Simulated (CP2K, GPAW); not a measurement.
**Fitting the PBE energy curve of Ga3Se**

Space group Pm-3m (No. 221). a = 4.432 Å, b = 4.432 Å, c = 4.432 Å, α = 90.00°, β = 90.00°, γ = 90.00°
```tsv
atom	site	symmetry	x	y	z
Se	1a	m-3m	0.0000	0.0000	0.0000
Ga	3c	4/mm.m	0.5000	0.5000	0.0000
```

The cell comes from a database or a generator and needn't be the stable form of this composition.

The cell was scaled at fixed shape and fractions and run with CP2K, POTENTIAL_UZH Se GTH-PBE-q6, Ga GTH-PBE-q13; TZVP-MOLOPT-PBE-GTH basis; PBE, k mesh 6 × 6 × 6 on the cell of 4 atoms, fermi-dirac occupations of 0.05 eV, no spin polarisation, no spin-orbit coupling. Energies are those that the program minimises, any entropy of the smearing included. For a metal such a mesh isn't converged to the digits shown.

```csv
V (Å³/atom),energy over the lowest row (meV/atom)
20.4646,9.817
20.9000,4.084
21.3355,0.917
21.7709,0.000
22.2063,1.042
22.6417,?
23.0771,8.014
```

Question: Fit the third-order Birch-Murnaghan form, give V0, B0 and B′, and predict the energy left open.

Answer: With y = (V0/V)^(2/3), E = E0 + (9 V0 B0/16) [(y - 1)³ B′ + (y - 1)² (6 - 4y)]. Least squares through the rows shown give V0 = 21.7474 Å³/atom, E0 = -0.002 meV, B0 = 36.19 GPa (1 eV/Å³ = 160.218 GPa) and B′ = 5.86, with a largest miss of 0.002 meV. At V = 22.6417 the form with these constants gives 3.786 meV; the run gave 3.788 meV an atom. Other set-ups at this level, from all their volumes (Å³/atom, GPa): GPAW, GPAW PAW data sets (gpaw-data 1.2.1): V0 21.305, B0 41.4.

The curve describes a soft solid whose resistance grows quickly under compression: the smallest volume costs 9.817 meV/atom, the equally distant largest one only 8.014. Overlap repulsion between closed shells rises steeply as the atoms approach, while the bonding attraction fades more gradually on expansion. The softness probably reflects the close-packed arrangement, which spreads the valence electrons over many long Ga–Se and Ga–Ga contacts instead of the few short, directed bonds of the known gallium selenides. With so much gallium, electrons left over after filling the Se p shell should occupy Ga s–p states, which suggests metallic bonding.

The GPAW volume is smaller and its modulus higher, but these are largely one discrepancy: with B′ = 5.86, compressing the CP2K solid to 21.305 Å³/atom would account for most of the extra stiffness. Differences in the core description or basis may underlie the volume shift. The accurate prediction at 22.6417 Å³/atom supports interpolation near the minimum, while resistance to shear or to internal displacements remains untested.

Wall time of the runs with 4 atoms in the input: PBE equation of state in GPAW, 91 s on one thread of Arm Neoverse V2. The hosts were shared with other jobs.
